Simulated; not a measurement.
# AlN: the effect of functional

Crystal: AlN.

```xyz
4
Lattice="3.1336 0.0000 0.0000 -1.5668 2.7138 0.0000 0.0000 0.0000 5.0140" Properties=species:S:1:pos:R:3 pbc="T T T"
Al    1.5668    0.9046    2.5070
Al    0.0000    1.8092    0.0000
N     1.5668    0.9046    4.4123
N     0.0000    1.8092    1.9053
```

The cell isn't the ideal one: volume scaled by 1.02.

Alike in all runs:

- Program: an electronic-structure code
- Task: single point
- Potentials or basis: all-electron LAPW, scalar-relativistic
- Cutoff: 341 eV (chosen from the basis error)
- Basis error allowed: 0.002 eV/atom
- k mesh: 10 × 10 × 6
- Occupations: fermi-dirac, width 0.05 eV
- Spin: no spin polarisation

```tsv
functional	gap on the mesh (eV)	pressure (GPa)	largest force (eV/Å)
LDA	?	?	?
PBEsol	3.97	-3.7	0.12
r2SCAN	4.70	-4.8	0.11
```

Problem. What does the run with functional LDA give?

Solution. gap on the mesh 4.07 eV; pressure -8.3 GPa; largest force 0.10 eV/Å.

A k mesh can miss the band edges.

Runs at the PBE level aren't shown here.

Wall time of the runs with 4 atoms in the input: PBEsol single point, 21 s; LDA single point, 22 s; r2SCAN single point, 25 s. They ran on 2 threads of AMD EPYC 7R43 (Zen 3). Each time covers all that its run computed. The hosts were shared, and the program was a development build.
